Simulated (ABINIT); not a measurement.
Runs of ABINIT 10.8.3 (patched build) on MgTl. It takes space group Pm-3m (No. 221, cubic). The conventional cell has a = 3.628 Å, b = 3.628 Å, c = 3.628 Å, α = 90.00°, β = 90.00°, γ = 90.00°. Tl (site symmetry m-3m) has 8 Mg at 3.14 Å as nearest neighbours. Around Mg (site symmetry m-3m) lie 8 Tl at 3.14 Å. 

| task | level | potentials or basis | cell | k mesh | cutoff (eV) | smearing | cutoff smearing ecutsm (Ha) | stop of the response cycle (tolvrs) | acoustic sum rule (asr) | bands in the sums | broadening (eV) | gap on the mesh (eV) | pressure (GPa) |
| --- | --- | --- | --- | --- | --- | --- | --- | --- | --- | --- | --- | --- | --- |
| phonons | PBEsol | PseudoDojo NC SR PBEsol v0.4.1 standard | cell relaxed at zero pressure by an earlier run | 8 × 8 × 8 | 1143 | cold (ABINIT) 0.2 eV | 0.5 | 1e-08 | 2 | - | - | none | (a) |
| optical spectrum | LDA | PseudoDojo NC SR LDA v0.4.1 standard | as given | 12 × 12 × 12, shifted | 1088 | fermi-dirac 0.1 eV | - | - | - | 18 | 0.2 | - | -2.1 |
| single point | PBEsol | PseudoDojo NC SR PBEsol v0.4.1 standard | cell relaxed | 5 × 5 × 5 | 1143 | fermi-dirac 0.05 eV | - | - | - | - | - | none | 0.0 |
| single point | LDA | PseudoDojo NC SR LDA v0.4.1 standard | as given | 5 × 5 × 5 | 1088 | fermi-dirac 0.05 eV | - | - | - | - | - | none | -1.9 |
| relaxation of cell and atoms | PBEsol | PseudoDojo NC SR PBEsol v0.4.1 standard | relaxed | 5 × 5 × 5 | 1143 | fermi-dirac 0.05 eV | 0.5 | - | - | - | - | none | 0.0 |

Alike in all rows: no spin polarisation.

Estimate the missing entries.

(a) -0.4.

Caveats: the intraband (Drude) term is left out (some runs); spectra need much finer meshes, so this one isn't converged (some runs); independent-particle spectra lack excitons (some runs).

A k mesh can miss the band edges, and the runs leave out spin-orbit coupling on Tl.

A gap of «none» marks a metal or a gap under the smearing width.

Run times: 5 timed runs behind this needed 16 s to 5.5 min of wall time each (median 61 s), on one thread of Arm Neoverse V1. Among them: LDA single point (2 atoms), 16 s; PBEsol single point (2 atoms), 17 s; PBEsol cell relaxation (2 atoms), 61 s; PBEsol phonon run, 5.5 min. This isn't a like-for-like benchmark. The hosts were shared with other jobs, which can slow a run.
